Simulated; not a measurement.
The system is TiAu.

```xyz
4
Lattice="4.6151 0.0000 0.0000 0.0000 2.9552 0.0000 0.0000 0.0000 4.9475" Properties=species:S:1:pos:R:3 pbc="T T T"
Au    3.4613    1.4776    3.3440
Au    1.1538    1.4776    1.6035
Ti    3.4613    0.0000    0.8896
Ti    1.1538    0.0000    4.0579
```

The cell is a database's computed one.

```yaml
Program: an electronic-structure code
Task: relaxation of cell and atoms
Functional: RPBE
Potentials_or_basis: built-in PAW
Cutoff: "420 eV (not typed: the program's choice for these potentials)"
k_mesh: 6 × 9 × 6
Occupations: fermi-dirac, width 0.05 eV
Spin: no spin polarisation
```

At the start: volume 16.87 Å³/atom.

**Question.** How do energy, volume and symmetry change on relaxing?

**Answer.** It ends after 5 steps and the volume is 17.41 Å³/atom (+3.2 %); space group Pmma (No. 51, to 0.05 Å).

The path:
| step | energy change (eV) | largest force (eV/Å) | volume (Å³) |
| --- | --- | --- | --- |
| 1 | 0.0000 | 0.2635 | 67.48 |
| 2 | -0.0561 | 0.0526 | 69.49 |
| 3 | -0.0577 | 0.0139 | 69.64 |
| 4 | -0.0580 | 0.0025 | 69.64 |
| 5 | -0.0586 | 0.0025 | 69.64 |

Final structure:
```cif
data_structure
_symmetry_space_group_name_H-M 'P 1'
_symmetry_Int_Tables_number 1
_cell_length_a 4.7306
_cell_length_b 2.9467
_cell_length_c 4.9961
_cell_angle_alpha 90.000
_cell_angle_beta 90.000
_cell_angle_gamma 90.000
_cell_volume 69.64
loop_
_atom_site_label
_atom_site_type_symbol
_atom_site_fract_x
_atom_site_fract_y
_atom_site_fract_z
_atom_site_occupancy
Au1 Au 0.75000 0.50000 0.68463 1
Au2 Au 0.25000 0.50000 0.31537 1
Ti1 Ti 0.75000 0.00000 0.19154 1
Ti2 Ti 0.25000 0.00000 0.80846 1
```

Caveat: the plane-wave basis is chosen anew once the cell has moved, so the energies of steps on either side of that aren't comparable; the PAW data sets come from PBE, with cores solved anew for the run's functional, which leaves a small shift of forces and pressure.

The RPBE cell relaxation behind this (4 atoms in its input) needed 27 s (wall time) on 2 threads of Intel Xeon Platinum 8259CL (Skylake/Cascade Lake), with a peak memory of 0.52 GiB. The command was `dft run input.yaml --threads 2 --pin off --max-ram 5632MiB --backend cpu --events-out ev --progress --plain --runs-dir out`. The host was shared, and the program was a development build.
